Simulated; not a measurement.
A plane-wave DFT run (scalar-relativistic PAW potentials unless the input names others): input and command.

```yaml
crystal:
  lattice:
    - [0.0, 2.3783739462, 2.3783739462]
    - [2.3783739462, 0.0, 2.3783739462]
    - [2.3783739462, 2.3783739462, 0.0]
  atoms:
    - { symbol: B, position: [0.0, 0.0, 0.0] }
    - { symbol: As, position: [0.75, 0.75, 0.75] }
basis:
  ecutwfc: 420
kpoints:
  mp_grid: { grid: [10, 10, 10] }
hamiltonian:
  xc: pbesol
scf:
  occupations: { method: fixed }
  max_iter: 50
output:
  forces: true
  eigenvalues: true
  stress: true
magnetization:
  spin_polarized: true
  initial_magnetization: 7
```

```bash
dft run input.yaml --threads 1 --pin off --max-ram 3072MiB --backend cpu --events-out ev --progress --plain --runs-dir out
```

**Question.** Will this input run?

**Answer.** The program refuses it, because of an impossible spin (magnetization: not typed → {"spin_polarized": true, "initial_magnetization": 7}). Without that key it is accepted.

Abridged log:
```
Error: inconsistent input (scf.occupations.method, magnetization): a σ = 0 step fill (method: fixed, or a smearing width below the step floor) with no hard lock on the total moment puts the same N_el/2 bands in each spin channel, which gives a total moment of zero, but the starting moments sum to +7.0000 μB; make the starting moments (crystal.atoms[].spin / magnetization.per_species / magnetization.initial_magnetization) sum to zero, or set magnetization.spin_locking.lock_magnetization: hard with an even integer magnetization.initial_magnetization, or use a smearing method with a finite width, ...
```